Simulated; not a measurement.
# Ta$_{2}$N (P-3m1), an elastic constant from a strain scan

The calculation used DFT PBE, scalar-relativistic, plane waves, PAW. The runs took a 420 eV cutoff, a Γ-centred 18×18×10 mesh and Gaussian smearing (0.15 eV). Spin–orbit coupling is left out, which can shift energies with elements as heavy as these. No spin polarisation. Energies are free energies at this smearing, counted from the undisturbed cell; pressure is positive in compression.

The undisturbed cell (relaxed at this level; it needn't be the usual structure):

```
Ta N
1.0
     3.10114    0.00000    0.00000
    -1.55057    2.68567    0.00000
     0.00000    0.00000    4.88189
Ta N
2 1
Cartesian
  1.5506 0.8952 3.6365
  0.0000 1.7904 1.2453
  0.0000 0.0000 0.0000
```

The cell is strained by ε times the Voigt pattern (0, 1, 0, 0, 0, 0) (xx, yy, zz, yz, xz, xy; engineering shear) with fractional coordinates fixed. The cell holds 3 atoms in V0 = 40.66 Å³. The stress column is τ = (1/V0) dE/dε, got from the stress tensor σ (compression positive) at each point as −det(1 + εP) σ : P(1 + εP)⁻¹, with P the pattern as a tensor.

```
      ε  ΔE (meV/atom)  τ (GPa)
-0.0200          8.123   -9.839
-0.0150          4.509   -7.246
-0.0100          1.974   -4.743
 0.0000          0.000    0.009
 0.0050          0.480    2.263
 0.0100          1.900    4.439
 0.0150          4.221    6.538
 0.0200              ?        ?
```

Q: Which combination of elastic constants does this scan measure, and how large is it?

A: For small ε, τ = τ0 + Kε with K = pᵀCp, which for this pattern is C22 in the Cartesian frame shown. The parabola through τ at ε = -0.0100, 0 and 0.0050 has slope K = 459 GPa at zero. The energies per cell, E = NΔE, of the same two points give K = 2[E(ε₊)/ε₊ − E(ε₋)/ε₋]/[(ε₊ − ε₋)V0] = 463 GPa, in agreement. These are clamped-ion values.

Q: Predict the withheld row at ε = 0.0200 from the harmonic law, and compare.

A: ΔE = V0(τ0 ε + Kε²/2)/N = 7.779 meV/atom and τ = 9.19 GPa. The calculation gives 7.419 meV/atom and 8.56 GPa, a miss of 4.6 % of the harmonic energy, so the harmonic law still holds here.

Forces appear on the atoms along this scan, and letting them relax would lower the energy and soften the response. In a metal these slopes depend on the k mesh and the smearing.

Cost: 8 runs of about 4.8 core-minutes in all, on Intel Xeon Platinum 8259CL (Skylake/Cascade Lake) (shared hosts).